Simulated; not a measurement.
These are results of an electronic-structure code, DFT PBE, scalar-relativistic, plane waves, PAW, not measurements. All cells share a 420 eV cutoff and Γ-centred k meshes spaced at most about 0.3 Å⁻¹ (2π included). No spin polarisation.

Each guess is relaxed in cell and atoms at zero pressure, on a coarse mesh first where it starts far from rest and then on a converged one. The steps can't lower the symmetry of the start, but it can rise. Energies are static (0 K, no zero-point motion).

Two unrelaxed guesses for LiCl:

A.

```cif
data_structure
_symmetry_space_group_name_H-M 'I-42m'
_symmetry_Int_Tables_number 121
_cell_length_a 6.8028
_cell_length_b 6.8028
_cell_length_c 8.9345
_cell_angle_alpha 90.000
_cell_angle_beta 90.000
_cell_angle_gamma 90.000
_cell_volume 413.47
loop_
_atom_site_label
_atom_site_type_symbol
_atom_site_symmetry_multiplicity
_atom_site_Wyckoff_symbol
_atom_site_fract_x
_atom_site_fract_y
_atom_site_fract_z
_atom_site_occupancy
Li1 Li 8 i 0.13482 0.86518 0.30968 1
Li2 Li 2 a 0.00000 0.00000 0.00000 1
Cl1 Cl 8 i 0.13481 0.13481 0.19031 1
Cl2 Cl 2 b 0.00000 0.00000 0.50000 1
```

B.

```cif
data_structure
_symmetry_space_group_name_H-M 'P3m1'
_symmetry_Int_Tables_number 156
_cell_length_a 3.5045
_cell_length_b 3.5045
_cell_length_c 14.3341
_cell_angle_alpha 90.000
_cell_angle_beta 90.000
_cell_angle_gamma 120.000
_cell_volume 152.46
loop_
_atom_site_label
_atom_site_type_symbol
_atom_site_symmetry_multiplicity
_atom_site_Wyckoff_symbol
_atom_site_fract_x
_atom_site_fract_y
_atom_site_fract_z
_atom_site_occupancy
Li1 Li 1 b 0.33333 0.66667 0.12481 1
Li2 Li 1 b 0.33333 0.66667 0.52516 1
Li3 Li 1 c 0.66667 0.33333 0.72516 1
Li4 Li 1 a 0.00000 0.00000 0.92499 1
Li5 Li 1 c 0.66667 0.33333 0.32486 1
Cl1 Cl 1 b 0.33333 0.66667 0.67514 1
Cl2 Cl 1 a 0.00000 0.00000 0.07501 1
Cl3 Cl 1 c 0.66667 0.33333 0.87519 1
Cl4 Cl 1 b 0.33333 0.66667 0.27484 1
Cl5 Cl 1 c 0.66667 0.33333 0.47484 1
```

Task: Which guess leads to the lower structure, and by how much?

Result: B ends lower, by 72 meV/atom. A: I-42m at 20.7 Å³/atom → I-42m at 27.6 Å³/atom; B: P3m1 at 15.2 Å³/atom → P3m1 at 21.0 Å³/atom. Counting Cl atoms around Li (those within 1.25 times the shortest such distance or 1.15 times the sum of covalent radii), the end of A and the end of B both have Li 4. End of A. Conventional cell: a = 7.498 Å, c = 9.813 Å. Li on a site of symmetry m has 4 Cl at 2.30–2.47 Å and 1 Li at 2.73 Å; Li on a site of symmetry -42m has 4 Cl at 2.39 Å; Cl on a site of symmetry m is surrounded by 4 Li at 2.30–2.47 Å; 1 more site not described. End of B. Conventional cell: a = 3.908 Å, c = 15.845 Å. Li on its first site is surrounded by 4 Cl at 2.39 Å; around Li on its second site lie 4 Cl at 2.38–2.39 Å; Cl on its first site has 4 Li at 2.38–2.39 Å; 7 more sites not described.

Shaken at random and relaxed again, the end of A came back. Shaken at random and relaxed again, the end of B came back. Neither end is the lowest form computed: that has the wurtzite type, space group P6_3mc (No. 186), is reached from a Materials Project cell and lies 3 meV/atom below the better end. Some candidate types were left out of the draw beforehand, so a known form may be missing.
